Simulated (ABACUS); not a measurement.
# NiO2 (R-3m) in ABACUS: notebook

The runs below take NiO2 through equation of state, with PBE.

Program: ABACUS 3.10.1. These are calculated values, not measurements. Logs are shortened: lines on timing, memory, paths and dates and some standing lists are left out, and cuts for length are marked.

**1. Starting point**

It takes space group R-3m (No. 166, trigonal). Conventional cell: a = 2.804 Å, b = 2.804 Å, c = 20.923 Å, α = 90.00°, β = 90.00°, γ = 120.00°. Ni (site symmetry -3m) has 6 O at 1.88 Å as nearest neighbours. O (site symmetry 3m) is surrounded by 3 Ni at 1.88 Å.

The cell comes from a database or a generator and needn't be the stable form of this composition.

**2. Equation of state, PBE, collinear spin, ferromagnetic start, 14.88 Å³/atom (volume scaled by 0.94)**

Contents of INPUT:

```
INPUT_PARAMETERS
suffix              NiO2
calculation         scf
basis_type          lcao
pseudo_dir          ./
orbital_dir         ./
symmetry            1
dft_functional      pbe
ecutwfc             100
pseudo_rcut         10
nspin               2
nbands              20
ks_solver           genelpa
smearing_method     fd
smearing_sigma      0.00367493
scf_thr             1e-07
scf_nmax            100
mixing_type         broyden
mixing_beta         0.4
cal_force           1
cal_stress          1
out_mul             1
```

Contents of STRU:

```
ATOMIC_SPECIES
Ni 58.6934 Ni.upf
O 15.9990 O.upf

NUMERICAL_ORBITAL
Ni_confined-atom_7au_3s2p2d1f.orb
O_confined-atom_6au_2s2p1d.orb

LATTICE_CONSTANT
1.8897261246

LATTICE_VECTORS
1.3735059906 0.7929940534 6.8319222610
-1.3735059906 0.7929940534 6.8319222610
0.0000000000 -1.5859881068 6.8319222610

ATOMIC_POSITIONS
Direct

Ni
0.0
1
0.0000000000 0.0000000000 0.0000000000 1 1 1 mag 1

O
0.0
2
0.3787890000 0.3787890000 0.3787890000 1 1 1 mag 0
0.6212110000 0.6212110000 0.6212110000 1 1 1 mag 0
```

Contents of KPT:

```
K_POINTS
0
Gamma
11 11 11 0 0 0
```

Potentials or basis: PseudoDojo NC SR 0.4.1 PBE standard, DZP LCAO (the cutoffs set its grid).

On the command line:

```console
$ OMP_NUM_THREADS=1 mpirun -np 4 abacus > log
```

running log:

```text
ABACUS v3.10.1

               Atomic-orbital Based Ab-initio Computation at UStc

 ------------------------------------------------------------------------------------

 READING GENERAL INFORMATION
                           global_out_dir = OUT.NiO2/
                           global_in_card = INPUT
                               pseudo_dir = ./
                              orbital_dir = ./
                                    DSIZE = 4
                                    GSIZE = 1
[... 5 lines left out ...]

 READING ATOM TYPE 1
                               atom label = Ni
                      L=0, number of zeta = 3
                      L=1, number of zeta = 2
                      L=2, number of zeta = 2
                      L=3, number of zeta = 1
             number of atom for this type = 1
               magnetization of element 1 = 1

 READING ATOM TYPE 2
                               atom label = O
                      L=0, number of zeta = 2
                      L=1, number of zeta = 2
                      L=2, number of zeta = 1
             number of atom for this type = 2
               magnetization of element 2 = 0

                        TOTAL ATOM NUMBER = 3
DIRECT COORDINATES
    atom                   x                   y                   z     mag                  vx                  vy                  vz
taud_Ni1            0.0000000000        0.0000000000        0.0000000000  1.0000        0.0000000000        0.0000000000        0.0000000000
taud_O1            0.3787890000        0.3787890000        0.3787890000  0.0000        0.0000000000        0.0000000000        0.0000000000
taud_O2            0.6212110000        0.6212110000        0.6212110000  0.0000        0.0000000000        0.0000000000        0.0000000000

                          Volume (Bohr^3) = 301.295
                             Volume (A^3) = 44.6472

 Lattice vectors: (Cartesian coordinate: in unit of a_0)
             +1.37351           +0.792994            +6.83192
             -1.37351           +0.792994            +6.83192
                   +0            -1.58599            +6.83192
 Reciprocal vectors: (Cartesian coordinate: in unit of 2 pi/a_0)
            +0.364032           +0.210174          +0.0487906
            -0.364032           +0.210174          +0.0487906
                   +0           -0.420348          +0.0487906
 The esolver type has been set to : ksdft_lcao

                PAO radial cut off (Bohr) = 10

 Read in pseudopotential file is Ni.upf
                     pseudopotential type = NC
          exchange-correlation functional = PBE
                 nonlocal core correction = 1
                        valence electrons = 18
                                     lmax = 2
                           number of zeta = 4
[... 7 lines left out ...]
                PAO radial cut off (Bohr) = 10

 Read in pseudopotential file is O.upf
                     pseudopotential type = NC
          exchange-correlation functional = PBE
                 nonlocal core correction = 1
                        valence electrons = 6
                                     lmax = 2
                           number of zeta = 2
                     number of projectors = 5
                           L of projector = 0
                           L of projector = 0
                           L of projector = 1
                           L of projector = 1
                           L of projector = 2
     initial pseudo atomic orbital number = 18
 The readin total magnetization is 1

 SETUP THE ELECTRONS NUMBER
            electron number of element Ni = 18
      total electron number of element Ni = 18
             electron number of element O = 6
       total electron number of element O = 12
            AUTOSET number of electrons:  = 30
                           occupied bands = 15
                                   NLOCAL = 52
                                   NBANDS = 20
                                   NBANDS = 20
                                   NLOCAL = 52
[... 46 lines left out ...]

 -------------------------------------------
 SELF-CONSISTENT
 -------------------------------------------

 SETUP SEARCHING RADIUS FOR PROGRAM TO SEARCH ADJACENT ATOMS
                  longest orb rcut (Bohr) = 7
   longest nonlocal projector rcut (Bohr) = 1.7
                     search radius (Bohr) = 17.4
              searching radius is (Bohr)) = 17.4
         searching radius unit is (Bohr)) = 1.89
                         PeriodicBoundary = 1
                        Radius(unit:lat0) = 9.21
                                   glayer = [ 5, 5, 5 ]
                             glayer_minus = [ 4, 4, 4 ]

Find the coordinate range of the input atom(unit:lat0).
                                  min_tau = [ -11, -12.7, -82 ]
                                  max_tau = [ 11, 12.7, 94.7 ]
                                BoxNumber = [ 9, 9, 9 ]

 SETUP EXTENDED REAL SPACE GRID FOR GRID INTEGRATION
                          real space grid = [ 90, 90, 90 ]
                 big cell numbers in grid = [ 30, 30, 30 ]
             meshcell numbers in big cell = [ 3, 3, 3 ]
                        extended fft grid = [ 48, 48, 48 ]
                dimension of extened grid = [ 127, 127, 127 ]
                            UnitCellTotal = 125

              Atom number in sub-FFT-grid = 3
    Local orbitals number in sub-FFT-grid = 52
                                ParaV.nnr = 22388
                                 init_chg = atomic

 LCAO ALGORITHM --------------- ION=   1  ELEC=   1--------------------------------
          total magnetism (Bohr mag/cell) = 0.000127252
       absolute magnetism (Bohr mag/cell) = 0.252673
                        nelec for spin up = 15.0001
                      nelec for spin down = 14.9999
[... 241 lines left out ...]
 Density error is 8.89342051495e-08
----------------------------------------------------------
     Energy           Rydberg                 eV
----------------------------------------------------------
 E_KohnSham     -401.5305062413      -5463.1028057057
 E_KS(sigma->0) -401.5305062256      -5463.1028054927
 E_Harris       -401.5305131948      -5463.1029003138
 E_band         -47.1576300741       -641.6124731845
 E_one_elec     -609.7064714156      -8295.4821187260
 E_Hartree      312.6559403016       4253.9023016500
 E_xc           -59.3366327076       -807.3163049563
 E_Ewald        -45.1433423884       -614.2066832473
 E_entropy(-TS) -0.0000000313        -0.0000004260
 E_descf        0.0000000000         0.0000000000
 E_exx          0.0000000000         0.0000000000
 E_Fermi        0.2522744663         3.4323702013
----------------------------------------------------------

 charge density convergence is achieved
 final etot is -5463.1028057 eV
 EFERMI = 3.4323702013 eV

 STATE ENERGY(eV) AND OCCUPATIONS    NSPIN == 2
SPIN UP :
 1/146 kpoint (Cartesian) = 0.0000 0.0000 0.0000 (1286 pws)
       1       -101.491    0.000751315
       2       -61.9330    0.000751315
       3       -61.9330    0.000751315
       4       -61.6446    0.000751315
       5       -17.1366    0.000751315
       6       -14.5959    0.000751315
[... 122 lines left out ...]
      19        16.9277        0.00000
      20        19.1264        0.00000

[... levels at 286 further k points ...]

-------------------------------------------------
 Total Magnetism (uB)
-------------------------------------------------
                        Ni1         0.0000000698
                         O1        -0.0000000349
                         O2        -0.0000000349
-------------------------------------------------

 correction force for each atom along direction 1 is -2.47071e-14
 correction force for each atom along direction 2 is 7.15865e-14
 correction force for each atom along direction 3 is 5.63716e-14
------------------------------------------------------------------------------------------
 TOTAL-FORCE (eV/Angstrom)
------------------------------------------------------------------------------------------
                       Ni1         0.0000000000         0.0000000000         0.0000000000
                        O1         0.0000000000         0.0000000000         1.1253092202
                        O2         0.0000000000         0.0000000000        -1.1253092202
------------------------------------------------------------------------------------------

----------------------------------------------------------------
 TOTAL-STRESS (KBAR)
----------------------------------------------------------------
       133.2806614121         0.0000000000         0.0000000000
         0.0000000000       133.2806614143        -0.0000000000
         0.0000000000        -0.0000000000        74.7929420572
----------------------------------------------------------------
 TOTAL-PRESSURE: 113.784755 KBAR

 --------------------------------------------
 !FINAL_ETOT_IS -5463.1028057057219485 eV
 --------------------------------------------
```

Wall time 66 s (4 MPI ranks of INTEL XEON PLATINUM 8581C at 2.30GHz (Emerald Rapids), shared host); peak memory 0.96 GiB.

What came out:

| Quantity | Value |
| --- | --- |
| Free energy | -5463.1028 eV |
| Pressure | 11.4 GPa |
| Largest force | 1.125 eV/Å |
| Band gap on the k mesh | 1.33 eV, indirect (least direct gap 1.63 eV) |
| Net moment | 0.00 μB per cell |
| Absolute moment | 0.00 μB per cell |
| Mulliken charges | Ni +0.33; O -0.16 e |

Caveat: the atomic orbitals were generated for these runs and aren't a published set; Mulliken charges move with the basis; an odd mesh through Γ misses points on the zone boundary, where band edges often lie; the basis of atomic orbitals isn't converged, which shifts pressures, moduli and gaps; forces of over 1 eV/Å show positions far from the minimum, so gaps and moduli don't describe the material at rest.

**3. Equation of state, PBE, collinear spin, ferromagnetic start, 15.20 Å³/atom (volume scaled by 0.96)**

INPUT is that of step 2.

Changes to STRU since step 2:

```diff
@@ -12,5 +12,5 @@
 LATTICE_VECTORS
-1.3735059906 0.7929940534 6.8319222610
--1.3735059906 0.7929940534 6.8319222610
-0.0000000000 -1.5859881068 6.8319222610
+1.3831788867 0.7985787026 6.8800359748
+-1.3831788867 0.7985787026 6.8800359748
+0.0000000000 -1.5971574051 6.8800359748
```

KPT is that of step 2.

Potentials or basis: PseudoDojo NC SR 0.4.1 PBE standard, DZP LCAO (the cutoffs set its grid).

On the command line:

```console
$ OMP_NUM_THREADS=1 mpirun -np 4 abacus > log
```

Run time: 64 s. Hardware: 4 MPI ranks of INTEL XEON PLATINUM 8581C at 2.30GHz (Emerald Rapids), shared host; peak memory 1 GiB.

The run converged. Its results:

```
Free energy            : -5463.1601 eV
Pressure               : 8.0 GPa
Largest force          : 0.786 eV/Å
Band gap on the k mesh : 1.29 eV, indirect (least direct gap 1.58 eV)
Net moment             : 0.00 μB per cell
Absolute moment        : 0.00 μB per cell
Mulliken charges       : Ni +0.34; O -0.17 e
```

Caveat: the atomic orbitals were generated for these runs and aren't a published set; Mulliken charges move with the basis; an odd mesh through Γ misses points on the zone boundary, where band edges often lie; the basis of atomic orbitals isn't converged, which shifts pressures, moduli and gaps.

**4. Equation of state, PBE, collinear spin, ferromagnetic start, 15.52 Å³/atom (volume scaled by 0.98)**

INPUT is that of step 3.

Changes to STRU since step 3:

```diff
@@ -12,5 +12,5 @@
 LATTICE_VECTORS
-1.3831788867 0.7985787026 6.8800359748
--1.3831788867 0.7985787026 6.8800359748
-0.0000000000 -1.5971574051 6.8800359748
+1.3927183529 0.8040863159 6.9274859982
+-1.3927183529 0.8040863159 6.9274859982
+0.0000000000 -1.6081726319 6.9274859982
```

KPT is that of step 3.

On the command line:

```console
$ OMP_NUM_THREADS=1 mpirun -np 4 abacus > log
```

Run time: 66 s. Hardware: 4 MPI ranks of INTEL XEON PLATINUM 8581C at 2.30GHz (Emerald Rapids), shared host; peak memory 0.96 GiB.

It converged, with:

```yaml
Free_energy: -5463.1983 eV
Pressure: 5.0 GPa
Largest_force: 0.474 eV/Å
Band_gap_on_the_k_mesh: 1.26 eV, indirect (least direct gap 1.54 eV)
Net_moment: 0.00 μB per cell
Absolute_moment: 0.00 μB per cell
Mulliken_charges: Ni +0.34; O -0.17 e
```

Caveat: the atomic orbitals were generated for these runs and aren't a published set; Mulliken charges move with the basis; an odd mesh through Γ misses points on the zone boundary, where band edges often lie; the basis of atomic orbitals isn't converged, which shifts pressures, moduli and gaps.

**5. Equation of state, PBE, collinear spin, ferromagnetic start, 15.83 Å³/atom**

INPUT is that of step 4.

Changes to STRU since step 4:

```diff
@@ -12,5 +12,5 @@
 LATTICE_VECTORS
-1.3927183529 0.8040863159 6.9274859982
--1.3927183529 0.8040863159 6.9274859982
-0.0000000000 -1.6081726319 6.9274859982
+1.4021288975 0.8095194964 6.9742947559
+-1.4021288975 0.8095194964 6.9742947559
+0.0000000000 -1.6190389928 6.9742947559
```

KPT is that of step 4.

On the command line:

```console
$ OMP_NUM_THREADS=1 mpirun -np 4 abacus > log
```

Wall time 64 s (4 MPI ranks of INTEL XEON PLATINUM 8581C at 2.30GHz (Emerald Rapids), shared host); peak memory 0.96 GiB.

The run converged. Its results:

```
Free energy            : -5463.2197 eV
Pressure               : 2.3 GPa
Largest force          : 0.187 eV/Å
Band gap on the k mesh : 1.23 eV, indirect (least direct gap 1.50 eV)
Net moment             : 0.00 μB per cell
Absolute moment        : 0.00 μB per cell
Mulliken charges       : Ni +0.35; O -0.18 e
```

Caveat: the atomic orbitals were generated for these runs and aren't a published set; Mulliken charges move with the basis; an odd mesh through Γ misses points on the zone boundary, where band edges often lie; the basis of atomic orbitals isn't converged, which shifts pressures, moduli and gaps.

**6. Equation of state, PBE, collinear spin, ferromagnetic start, 16.15 Å³/atom (volume scaled by 1.02)**

INPUT is that of step 5.

Changes to STRU since step 5:

```diff
@@ -12,5 +12,5 @@
 LATTICE_VECTORS
-1.4021288975 0.8095194964 6.9742947559
--1.4021288975 0.8095194964 6.9742947559
-0.0000000000 -1.6190389928 6.9742947559
+1.4114147900 0.8148807089 7.0204834845
+-1.4114147900 0.8148807089 7.0204834845
+0.0000000000 -1.6297614178 7.0204834845
```

KPT is that of step 5.

Potentials or basis: PseudoDojo NC SR 0.4.1 PBE standard, DZP LCAO (the cutoffs set its grid).

On the command line:

```console
$ OMP_NUM_THREADS=1 mpirun -np 4 abacus > log
```

It took 63 s on 4 MPI ranks of INTEL XEON PLATINUM 8581C at 2.30GHz (Emerald Rapids), shared host; peak memory 0.92 GiB.

Results (log left out):

```yaml
Free_energy: -5463.2257 eV
Pressure: -0.2 GPa
Largest_force: 0.077 eV/Å
Band_gap_on_the_k_mesh: 1.19 eV, indirect (least direct gap 1.46 eV)
Net_moment: 0.00 μB per cell
Absolute_moment: 0.00 μB per cell
Mulliken_charges: Ni +0.36; O -0.18 e
```

Caveat: the atomic orbitals were generated for these runs and aren't a published set; Mulliken charges move with the basis; an odd mesh through Γ misses points on the zone boundary, where band edges often lie; the basis of atomic orbitals isn't converged, which shifts pressures, moduli and gaps.

**7. Equation of state, PBE, collinear spin, ferromagnetic start, 16.47 Å³/atom (volume scaled by 1.04)**

INPUT is that of step 6.

Changes to STRU since step 6:

```diff
@@ -12,5 +12,5 @@
 LATTICE_VECTORS
-1.4114147900 0.8148807089 7.0204834845
--1.4114147900 0.8148807089 7.0204834845
-0.0000000000 -1.6297614178 7.0204834845
+1.4205800779 0.8201722904 7.0660723170
+-1.4205800779 0.8201722904 7.0660723170
+0.0000000000 -1.6403445807 7.0660723170
```

KPT is that of step 6.

On the command line:

```console
$ OMP_NUM_THREADS=1 mpirun -np 4 abacus > log
```

Run time: 63 s. Hardware: 4 MPI ranks of INTEL XEON PLATINUM 8581C at 2.30GHz (Emerald Rapids), shared host; peak memory 1 GiB.

It converged, with:

| Property | Result |
| --- | --- |
| Free energy | -5463.2182 eV |
| Pressure | -2.3 GPa |
| Largest force | 0.320 eV/Å |
| Band gap on the k mesh | 1.16 eV, indirect (least direct gap 1.42 eV) |
| Net moment | 0.00 μB per cell |
| Absolute moment | 0.00 μB per cell |
| Mulliken charges | Ni +0.37; O -0.19 e |

Caveat: the atomic orbitals were generated for these runs and aren't a published set; Mulliken charges move with the basis; an odd mesh through Γ misses points on the zone boundary, where band edges often lie; the basis of atomic orbitals isn't converged, which shifts pressures, moduli and gaps.

**8. Equation of state, PBE, collinear spin, ferromagnetic start, 16.78 Å³/atom (volume scaled by 1.06)**

INPUT is that of step 7.

Changes to STRU since step 7:

```diff
@@ -12,5 +12,5 @@
 LATTICE_VECTORS
-1.4205800779 0.8201722904 7.0660723170
--1.4205800779 0.8201722904 7.0660723170
-0.0000000000 -1.6403445807 7.0660723170
+1.4296286026 0.8253964585 7.1110803605
+-1.4296286026 0.8253964585 7.1110803605
+0.0000000000 -1.6507929171 7.1110803605
```

KPT is that of step 7.

On the command line:

```console
$ OMP_NUM_THREADS=1 mpirun -np 4 abacus > log
```

Run time: 61 s. Hardware: 4 MPI ranks of INTEL XEON PLATINUM 8581C at 2.30GHz (Emerald Rapids), shared host; peak memory 0.96 GiB.

Results (log left out):

```
Free energy            : -5463.1984 eV
Pressure               : -4.3 GPa
Largest force          : 0.545 eV/Å
Band gap on the k mesh : 1.14 eV, indirect (least direct gap 1.38 eV)
Net moment             : 0.00 μB per cell
Absolute moment        : 0.00 μB per cell
Mulliken charges       : Ni +0.38; O -0.19 e
```

Caveat: the atomic orbitals were generated for these runs and aren't a published set; Mulliken charges move with the basis; an odd mesh through Γ misses points on the zone boundary, where band edges often lie; the basis of atomic orbitals isn't converged, which shifts pressures, moduli and gaps.

**9. Equation of state, PBE, collinear spin, ferromagnetic start**

Potentials or basis: PseudoDojo NC SR 0.4.1 PBE standard, DZP LCAO (the cutoffs set its grid).

No new run: the results of the series are fitted here.

What came out:

- Equilibrium volume: 16.13 Å³/atom
- Bulk modulus at fixed shape and positions: 118 GPa
- Pressure derivative of the bulk modulus: 4.5

Energy against volume, from the lowest point:
```csv
volume (Å³/atom),energy (meV/atom)
14.882,40.97
15.199,21.88
15.516,9.13
15.832,2.00
16.149,0.00
16.466,2.51
16.782,9.12
```

Caveat: the atomic orbitals were generated for these runs and aren't a published set; the cell was scaled at fixed shape and fractional positions, which overstates the stiffness of a crystal with free parameters, most of all of layers and chains; the basis of atomic orbitals isn't converged, which shifts pressures, moduli and gaps.
